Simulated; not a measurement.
# CoMo: moving Co off its site

CoMo, P-6m2, a = 2.695 Å, c = 4.200 Å. The structure is a Materials Project entry; whether it is the stable form wasn't checked. The program: PBE, PAW, 420 eV, Γ-centred 24×24×14 mesh on 2 atoms, Gaussian smearing 0.15 eV; no spin polarisation.

```xyz
2
Lattice="2.6951 0.0000 0.0000 -1.3476 2.3340 0.0000 0.0000 0.0000 4.1998" Properties=species:S:1:pos:R:3 pbc="T T T"
Co    1.3476    0.7780    2.0999
Mo    0.0000    1.5560    0.0000
```

Atom 1 (Co) moves by x along the unit vector (0.000, -0.595, -0.803), with its periodic images; all else is held. y is the free energy of the cell over the start, F the force along the path summed over the moved atoms.

```
 x (Å) y (meV) F (eV/Å)
-0.500        ?         ?
-0.250    188.2      1.63
 0.000      0.0      0.00
 0.125     44.1     -0.72
 0.375    473.9     -2.93
 0.500    940.2     -4.61
```

**Question.** Fit y = c2 x² + c3 x³ + c4 x⁴ to the energies of the other rows, give the force constant, and predict energy and force of the missing row.

**Answer.** Least squares on the rows shown. y = 2832.0 x² + 144.25 x³ + 3428.0 x⁴. The force constant is 2 c2 = 5.66 eV/Å² (for all images moving together, not for a lone atom). The force −dy/dx at the missing row is 4.44 eV/Å (computed 4.17). At x = -0.500 the fit asked for gives 904.2 meV. The run gave 892.8 meV, so the fit is 11.4 meV too high, 1.2 % of the span of the series, against an rms of 0.6 meV on the fitted rows. The row lies outside the fitted range. With a term in x⁵ added, a fit to the same known rows (none to spare) predicts 1035.2 meV, further off still.

Spin polarisation was left out, and a magnetic state may lie lower.

Cost: 6 runs of about 7.4 core-minutes in all, on Arm Neoverse V2 (shared hosts).